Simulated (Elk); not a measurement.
# In2Au: single point with PBEsol

The system is In2Au.

```
Au In
1.0
     0.00000    3.25100    3.25100
     3.25100    0.00000    3.25100
     3.25100    3.25100    0.00000
Au In
1 2
Direct
  0.00000 0.00000 0.00000
  0.75000 0.75000 0.75000
  0.25000 0.25000 0.25000
```

| Property | Result |
| --- | --- |
| Program | Elk 11.2.3 (patched build) |
| Task | single point |
| Functional | PBEsol |
| Potentials or basis | APW+lo converged |
| rgkmax | 10 |
| k mesh | 7 × 7 × 7 |
| Occupations | fermi-dirac, width 0.05 eV |
| Spin | no spin polarisation |

```json
{
 "Band gap on the k mesh": "none (metal or under the smearing width)",
 "Density of states at the Fermi level": "1.93 states/eV per cell"
}
```

Levels at points of the mesh, in eV from the Fermi level:
```tsv
k point	band 30	band 31	band 32	band 33	band 34	band 35	band 36	band 37	band 38	band 39
(0.00, 0.00, 0.00)	-5.68	-4.81	-4.81	0.26	3.06	3.06	3.06	3.71	3.71	3.71
```

It took 26 s on 8 threads of Intel(R) Xeon(R) 6975P-C (Granite Rapids), with other jobs on the host, peak memory 0.7 GiB.

Caveat: some core charge leaks from the spheres. The run has no spin-orbit coupling, so splittings on Au are missing.
